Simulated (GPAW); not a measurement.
SiO2:

```
CELL_PARAMETERS angstrom
3.97557 2.29530 2.61654
-3.97557 2.29530 2.61654
0.00000 -4.59060 2.61654
ATOMIC_POSITIONS crystal
Si 0.28433 0.50000 0.71567
Si 0.50000 0.71567 0.28433
Si 0.71567 0.28433 0.50000
O 0.33352 0.66648 0.00000
O 0.66648 0.00000 0.33352
O 0.00000 0.33352 0.66648
O 0.69051 0.50000 0.30949
O 0.50000 0.30949 0.69051
O 0.30949 0.69051 0.50000
```

The cell comes from a database or a generator and needn't be the stable form of this composition.

* Program: GPAW 26.7.0
* Task: relaxation of cell and atoms
* Functional: BLYP
* Dispersion: D3
* Potentials or basis: PAW data sets generated in the run's folder for this functional
* Cutoff: 800 eV
* Basis: pw
* k mesh: 3 × 3 × 3
* Occupations: fermi-dirac, width 0.05 eV
* Spin: no spin polarisation

At the start: pressure 6.6 GPa; volume 15.92 Å³/atom.

Problem. Where does the relaxation end?

Solution. Over 12 steps the energy falls by 15.4 meV/atom and the volume is 16.36 Å³/atom (+2.8 %); space group R32 (No. 155, to 0.05 Å).

The path:
```tsv
step	energy change (eV)	largest force (eV/Å)	pressure (GPa)	volume (Å³)
1	0.0000	0.7953	6.64	143.26
2	-0.0525	0.5141	5.24	143.71
3	-0.1163	0.1738	1.57	145.04
4	-0.1205	0.1906	1.22	145.26
5	-0.1318	0.1075	0.20	146.14
6	-0.1335	0.0717	0.21	146.30
7	-0.1342	0.0650	0.31	146.36
8	-0.1350	0.0698	0.37	146.46
9	-0.1367	0.0988	0.36	146.73
10	-0.1382	0.0748	0.21	147.04
11	-0.1388	0.0256	0.03	147.20
12	-0.1389	0.0044	-0.03	147.20
```

Final structure:
```xyz
9
Lattice="3.9998 2.3093 2.6561 -3.9998 2.3093 2.6561 0.0000 -4.6186 2.6561" Properties=species:S:1:pos:R:3 pbc="T T T"
Si   -0.8666   -1.5010    3.9841
Si   -0.8666    1.5010    3.9841
Si    1.7332    0.0000    3.9841
O    -1.3633    2.3093    2.6561
O     2.6816    0.0260    2.6561
O    -1.3182   -2.3353    2.6561
O     0.7739    1.3405    3.9841
O     0.7739   -1.3405    3.9841
O    -1.5479    0.0000    3.9841
```

Caveat: the k mesh is coarse; the real-space grid changes only in steps as the cell moves.

Time and hardware: the BLYP+D3 cell relaxation behind this (9 atoms in its input) took 5.8 min of wall time on one thread of Arm Neoverse V2. The host was shared, so the time is rough.
